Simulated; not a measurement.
PtSe$_{2}$: Se vacancy

Theory: DFT PBE, scalar-relativistic, plane waves, PAW. (420 eV cutoff, 2×2×2 k-mesh, shifted by half a step, Gaussian smearing of 0.01 eV, collinear spin in charge +1, -1 alone)

Host crystal, relaxed:

```cif
data_structure
_symmetry_space_group_name_H-M 'P 1'
_symmetry_Int_Tables_number 1
_cell_length_a 3.7516
_cell_length_b 3.7516
_cell_length_c 6.5013
_cell_angle_alpha 90.000
_cell_angle_beta 90.000
_cell_angle_gamma 120.000
_cell_volume 79.24
loop_
_atom_site_label
_atom_site_type_symbol
_atom_site_fract_x
_atom_site_fract_y
_atom_site_fract_z
_atom_site_occupancy
Pt1 Pt 0.00000 0.00000 0.00000 1
Se1 Se 0.66667 0.33333 0.79903 1
Se2 Se 0.33333 0.66667 0.20097 1
```

Supercell of 27 atoms, rows in host cell vectors: -1 1 1; -1 -2 1; 2 1 1. Atoms relax at the host's cell from a start displaced at random by 0.05 Å near the defect, so other minima may exist. The cell is small, so energies carry finite-size errors of tenths of an eV. The host's Kohn–Sham gap is 0.82 eV. Atoms are taken from and returned to the elements' standard states. Charged cells are corrected for image charges with the computed static dielectric tensor (mean 13.5) and aligned with the host's potential at far atoms (alignment terms reach 1.91 eV; the program doubts the alignment in some charges, where it is up to 1.91 eV). No band-filling term is added, and the Fermi level counts from the host's valence band top.

Spin-orbit coupling is left out, which matters for the bands and energies of heavy elements. Starting moments were lost in some runs.

Defect: Se vacancy at (0.667, 0.333, 0.799) of the host cell.

(1) What is the formation energy of the neutral defect?

(2) Does the neutral defect carry a moment, and how do its surroundings relax?

(3) Charges +2, +1, 0, -1 were computed. Which is stable where in the gap?

Answers

(1) 1.87 eV.

(2) The neutral run had no spin polarisation, so a moment wasn't tested. The nearest neighbours before are 3 Pt at 2.53 Å; after relaxation the atoms near the site are 2 Pt at 2.52 Å, 1 Pt at 2.53 Å; the largest move is 0.05 Å.

(3) Among the charges computed the stable one is +2 at the valence band top, changing to +1 at 0.07 eV, changing to 0 at 0.37 eV. In charge -1 the extra carrier would gain by moving to a band edge of the host, so it isn't bound in the gap. In charge +1, -1 the cell has partly filled bands: a level of the defect may be part filled, the carrier may sit in the host's bands, or levels may cross between the k points, so transitions that involve it are doubtful. Without the alignment that the program doubts, the level (+2/+1) would lie at -1.05 eV, outside the gap, so these runs don't decide whether the defect changes charge there. Without the alignment that the program doubts, the level (+1/0) would lie at -0.42 eV, outside the gap, so these runs don't decide whether the defect changes charge there. Levels between neighbouring charges: (+2/+1) 0.07 eV, (+1/0) 0.37 eV, (0/-1) 0.82 eV.

Run times: 7 of the runs behind this took 4.2 s to 17 min of wall time each (median 3.8 min), on 1 to 4 threads of AMD EPYC 7R43 (Zen 3) or Arm Neoverse V2 (where recorded). Of these: PBE single point (27 atoms), 9.4 s on 4 threads; PBE relaxation (4 runs, 26 atoms), 3.8 to 17 min each on 4 threads. Launch command of the longest: `dft run input.yaml --threads 4 --pin off --max-ram 10240MiB --backend cpu --events-out ev --progress --plain --runs-dir out`. This isn't a like-for-like benchmark. Some machines were shared with other jobs. The program was a development build.
